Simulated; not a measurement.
# SrO (Fm-3m): settings compared, part 2 of 2

### Step 6. Wannier functions, PBEsol+D3(BJ), spin-orbit coupling, no magnetisation

input.yaml reads:

```yaml
crystal:
  lattice:
    - [0.0, 2.5663, 2.5663]
    - [2.5663, 0.0, 2.5663]
    - [2.5663, 2.5663, 0.0]
  atoms:
    - { symbol: Sr, position_ang: [2.5663, 2.5663, 2.5663] }
    - { symbol: O, position_ang: [0.0, 0.0, 0.0] }
hamiltonian:
  xc: pbesol
  pseudopotentials: { kind: paw_fr }
  dispersion: d3bj
magnetization:
  noncollinear: true
  spin_orbit: true
kpoints:
  mp_grid: { grid: [9, 9, 9] }
scf:
  occupations: { method: gaussian, width: 0.1 }
  n_extra_bands: 14
output:
  eigenvalues: true
  wannier:
    kmesh: [6, 6, 6]
    projections: [{ site: 1, l: p }]
    minimise: true
    write_xyz: true
    disentanglement: { window: [-1.7, 19.8], frozen_window: [-0.2, 8.1] }
  write_density: true
  write_potential: true
  elf: true
  volumetric_format: npy
```

wannier.win reads:

```
! dft wannier90 interface
! projections by site (counted from 0) and shell: 1 2P
! states of the run's bands (counted from 1): 1-28
num_bands = 28
num_wann  = 6
num_iter  = 2000
dis_win_min = -1.7
dis_win_max = 19.8
dis_froz_min = -0.2
dis_froz_max = 8.1
dis_num_iter = 10000
guiding_centres = true
spinors = true
write_xyz = true

begin unit_cell_cart
Ang
                      0.0                   2.5663                   2.5663
                   2.5663                      0.0                   2.5663
                   2.5663                   2.5663                      0.0
end unit_cell_cart

begin atoms_frac
Sr                       0.5                      0.5                      0.5
O                        0.0                      0.0                      0.0
end atoms_frac

mp_grid = 6 6 6

begin kpoints
                      0.0                      0.0                      0.0
                      0.0                      0.0      0.16666666666666666
                      0.0                      0.0       0.3333333333333333
                      0.0                      0.0                      0.5
                      0.0                      0.0       0.6666666666666666
                      0.0                      0.0       0.8333333333333334
[... 208 lines left out ...]
       0.8333333333333334       0.8333333333333334       0.6666666666666666
       0.8333333333333334       0.8333333333333334       0.8333333333333334
end kpoints

fermi_energy = 9.433552267943824

begin projections
f=0.0,0.0,0.0: p
end projections
```

wannier_centres.xyz reads:

```xyz
8
Wannier centres, written by dft wannier90 interface
X          0.00000000      -0.00000000      -0.00000000
X          0.00000000       0.00000000      -0.00000000
X         -0.00000000      -0.00000000      -0.00000000
X          0.00000000      -0.00000000      -0.00000000
X          0.00000000      -0.00000000      -0.00000000
X          0.00000000      -0.00000000      -0.00000000
Sr         2.56630000       2.56630000       2.56630000
O          0.00000000       0.00000000       0.00000000
```

Potentials or basis: built-in PAW.

Started as:

```bash
dft run input.yaml --threads 1 --pin off --max-ram 2560MiB --backend cpu --events-out ev --progress --plain --runs-dir out
```

The program printed:

```text
Warning: RAYON_NUM_THREADS=1 ignored (pool sized by the plan → 1); use --threads N
scf.n_extra_bands = 14 over 16 filled bands (N_el = 16.0): the run solves 30 bands
Engine: dft, aarch64-unknown-linux-gnu
Pseudopotentials: kind: paw_fr
Pseudopotential: Sr, paw_fr, valence charge 10, recommended cutoff 420 eV (normal), Sr.paw#standard-fr
[... 58 lines left out ...]
  E_aug_tail   = 0.002411  (compensation charges beyond the density's cutoff)
  E_ewald      = -1058.117221
  E_disp       = -0.524526  (pairwise vdW)
  E_core_change = 0.170157  (= ΣΔE_core)
  E_smearing   = -0.000000  (= −TS)
  E_closure    = 0.000000  (closes the sum)
  Σ components = -4057.239870   (vs F -4057.239870, Δ=0.00e0)
--- Band table (eV; the first three rows and the last of 35) ---
  k-point 0: bands = ["-24.3147", "-24.3147", "-7.1553", "-7.1553", "-6.7708", "-6.7708", "-5.5924", "-5.5924", "-5.5924", "-5.5924", "7.7798", "7.7798", "7.8431", "7.8431", "7.8431", "7.8431", "11.7115", "11.7115", "14.0337", "14.0337", "14.0337", "14.0337", "14.0711", "14.0711", "16.2593", "16.2593", "16.2593", "16.2593", "20.0807", "20.0807"]
  k-point 1: bands = ["-24.2980", "-24.2980", "-7.5061", "-7.5061", "-6.6146", "-6.6146", "-5.6029", "-5.6029", "-5.4493", "-5.4493", "7.4389", "7.4389", "7.6478", "7.6478", "7.6826", "7.6826", "12.2868", "12.2868", "13.8954", "13.8954", "14.2779", "14.2779", "14.3037", "14.3037", "16.5850", "16.5850", "16.5910", "16.5910", "20.9112", "20.9112"]
  k-point 2: bands = ["-24.2552", "-24.2552", "-8.0268", "-8.0268", "-6.5266", "-6.5266", "-5.6290", "-5.6290", "-5.1468", "-5.1468", "6.7014", "6.7014", "7.2853", "7.2853", "7.3131", "7.3131", "13.5610", "13.5610", "13.8026", "13.8026", "14.9588", "14.9588", "14.9866", "14.9866", "17.4276", "17.4276", "17.4481", "17.4481", "22.7723", "22.7723"]
  k-point 34: bands = ["-24.1280", "-24.1280", "-7.9919", "-7.9919", "-7.0118", "-7.0118", "-6.2755", "-6.2755", "-5.2994", "-5.2994", "6.6736", "6.6736", "7.2862", "7.2862", "7.4344", "7.4344", "13.3475", "13.3475", "14.3713", "14.3713", "16.5628", "16.5628", "18.8051", "18.8051", "19.2243", "19.2243", "20.5742", "20.5742", "22.0098", "22.0098"]
Wannier search: line search 1 of at most 10000: gauge-dependent spread (as the search counts it) 0.0344895 Å², largest recent change 5.3e-5 Å² and fall left 3.9e-9 Å² against conv_tol 1.0e-10 Å², 0 stops escaped
```

Run time: 19 s. Hardware: 1 thread of Arm Neoverse V1, shared host; peak memory 0.49 GiB.

Results:

| Property | Result |
| --- | --- |
| Free energy | -4057.2399 eV |
| Band gap on the k mesh | 3.24 eV, indirect (least direct gap 3.30 eV) |
| Total Wannier spread | 8.15 Å² over 6 functions |

Wannier centres (Å) and spreads (Å²):
```
function      x      y      z  spread
       1  0.000  0.000  0.000   1.359
       2  0.000  0.000  0.000   1.359
       3  0.000  0.000  0.000   1.359
       4  0.000  0.000  0.000   1.359
       5  0.000  0.000  0.000   1.359
       6  0.000  0.000  0.000   1.359
```

Caveat: odd divisions of the mesh miss points on the zone boundary, where band edges often lie, so the gap on the mesh can be too wide; the PAW data sets come from PBE, with cores solved anew for the run's functional, which leaves a small shift of forces and pressure; some levels weren't fully converged.

### Step 7. Projected density of states, RPBE+D3(BJ)-ATM

input.yaml reads:

```yaml
crystal:
  lattice:
    - [0.0, 2.5663, 2.5663]
    - [2.5663, 0.0, 2.5663]
    - [2.5663, 2.5663, 0.0]
  atoms:
    - { symbol: Sr, position: [0.5, 0.5, 0.5] }
    - { symbol: O, position: [0.0, 0.0, 0.0] }
hamiltonian:
  xc: rpbe
  pseudopotentials: { kind: nc, source: spms }
  dispersion: d3bjatm
kpoints:
  mp_grid: { grid: [9, 9, 9] }
scf:
  occupations: { method: tetrahedron }
  n_extra_bands: 6
  lower_state_search: full
output:
  forces: true
  stress: true
  dos: { projected: true, de: 0.05, nscf_kmesh: { grid: [14, 14, 14] } }
```

Potentials or basis: SPMS NC.

Started as:

```bash
dft run input.yaml --threads 1 --pin off --max-ram 2560MiB --backend cpu --events-out ev --progress --plain --runs-dir out
```

Run time: 7.7 s. Hardware: 1 thread of Arm Neoverse V1, shared host; peak memory 0.34 GiB.

Results (log left out):

| Quantity | Value |
| --- | --- |
| Free energy | -1402.4832 eV |
| Pressure | -14.7 GPa |
| Band gap on the k mesh | 3.51 eV, indirect (least direct gap 3.60 eV) |

Levels at points of the mesh, in eV from the valence-band top:
| k point | band 4 | band 5 | band 6 | band 7 | band 8 | band 9 | band 10 | band 11 | band 12 | band 13 |
| --- | --- | --- | --- | --- | --- | --- | --- | --- | --- | --- |
| (0.00, 0.00, 0.00) | -14.05 | -14.05 | 0.00 | 0.00 | 0.00 | 4.24 | 6.36 | 6.36 | 6.36 | 8.49 |

States per cell in windows of 1 eV (zero at the valence-band top; states under -8 eV left out):
```csv
from (eV),total,O 2p,Sr 5s,Sr 4p,O 2s
-8.0,0.00,0.00,0.00,0.00,0.00
-7.0,0.00,0.00,0.00,0.00,0.00
-6.0,0.00,0.00,0.00,0.00,0.00
-5.0,0.00,0.00,0.00,0.00,0.00
-4.0,0.00,0.00,0.00,0.00,0.00
-3.0,0.00,0.00,0.00,0.00,0.00
-2.0,1.54,1.26,0.19,0.02,0.01
-1.0,4.44,4.10,0.04,0.08,0.00
0.0,0.01,0.01,0.00,0.00,0.00
1.0,0.00,0.00,0.00,0.00,0.00
2.0,0.00,0.00,0.00,0.00,0.00
3.0,0.06,0.00,0.00,0.00,0.00
4.0,0.40,0.01,0.01,0.00,0.00
5.0,0.89,0.04,0.08,0.00,0.02
6.0,1.28,0.10,0.29,0.01,0.03
7.0,1.63,0.10,0.50,0.01,0.03
```

Caveat: the potentials were made for another functional, which shifts forces and pressure; odd divisions of the mesh miss points on the zone boundary, where band edges often lie, so the gap on the mesh can be too wide; with tetrahedron occupations forces and stress needn't match the slope of the energy.

### Step 8. Summary

```csv
task,level,potentials or basis,spin,cell,k mesh,cutoff (eV),smearing,points for each segment of the path,atoms under strain,other keys,gap on the mesh (eV),pressure (GPa)
band structure,revPBE,built-in PAW,off,"atoms moved at random, drawn with an rms of 0.1 Å",7 × 7 × 7,420,fixed,14,-,-,3.51,5.7
elastic constants,PBE+D3(BJ),built-in PAW,off,as given,7 × 7 × 7,420,fixed,-,clamped,scf.mixing.algorithm = msr1; scf.mixing.beta = 0.3; …,3.41,0.9
ladder of functionals,PBEsol,PseudoDojo standard (PBEsol files),off,as given,9 × 9 × 9,1143,fermi-dirac 0.05 eV,-,-,-,3.27,-0.7
Wannier functions,PBEsol+D3(BJ),built-in PAW,"SOC, no magnetisation",as given,9 × 9 × 9,420,gaussian 0.1 eV,-,-,-,3.24,-
projected density of states,RPBE+D3(BJ)-ATM,SPMS NC,off,as given,9 × 9 × 9,1034,tetrahedron,-,-,scf.lower_state_search = full,3.51,-14.7
```

Caveats: odd divisions of the mesh miss points on the zone boundary, where band edges often lie, so the gap on the mesh can be too wide (some runs); the PAW data sets come from PBE, with cores solved anew for the run's functional, which leaves a small shift of forces and pressure (some runs); the k mesh misses the band edges, so the gap on the mesh is wider than the one along the path (some runs); some levels weren't fully converged (some runs); the potentials were made for another functional, which shifts forces and pressure (some runs); with tetrahedron occupations forces and stress needn't match the slope of the energy (some runs).

Total energies depend on the potentials used, so only differences within one code and one set of settings carry meaning.
